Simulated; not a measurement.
# MnIr (P4/mmm): equation of state

Aim: energy against volume of MnIr in PBE, for its equilibrium volume and stiffness.

Program: an electronic-structure code. These are calculated values, not measurements. Logs are shortened: lines on timing, memory, paths and dates and some standing lists are left out, and cuts for length are marked.

## Step 1: The structure

It takes space group P4/mmm (No. 123, tetragonal). Conventional cell: a = 2.726 Å, b = 2.726 Å, c = 3.643 Å, α = 90.00°, β = 90.00°, γ = 90.00°. Ir (site symmetry 4/mmm) is surrounded by 8 Mn at 2.65 Å and 4 Ir at 2.73 Å. Around Mn (site symmetry 4/mmm) lie 8 Ir at 2.65 Å and 4 Mn at 2.73 Å.

## Step 2: Equation of state, PBE, collinear spin, ferromagnetic start

Potentials or basis: all-electron LAPW, scalar-relativistic.

No new run: the results of the series are fitted here.

Results:

| Item | Value |
| --- | --- |
| Equilibrium volume | 12.92 Å³/atom (rough: see the caveat) |
| Bulk modulus at fixed shape and positions | 260 GPa (rough) |

Energy against volume, from the lowest point:
```csv
volume (Å³/atom),energy (meV/atom)
12.723,3.38
12.993,0.00
13.264,5.52
13.535,19.18
13.805,31.11
14.076,40.00
14.347,54.11
```

Caveat: the fit is doubtful: noisy points or a state that changes with volume; the cell was scaled at fixed shape and fractional positions, which overstates the stiffness of a crystal with free parameters, most of all of layers and chains; the starting moments weren't kept.

The PBE equation of state behind this (2 atoms in its input) took 6.6 min (wall time) on 2 threads of Arm Neoverse V1. The host was shared, so the time is rough. The program was a development build.
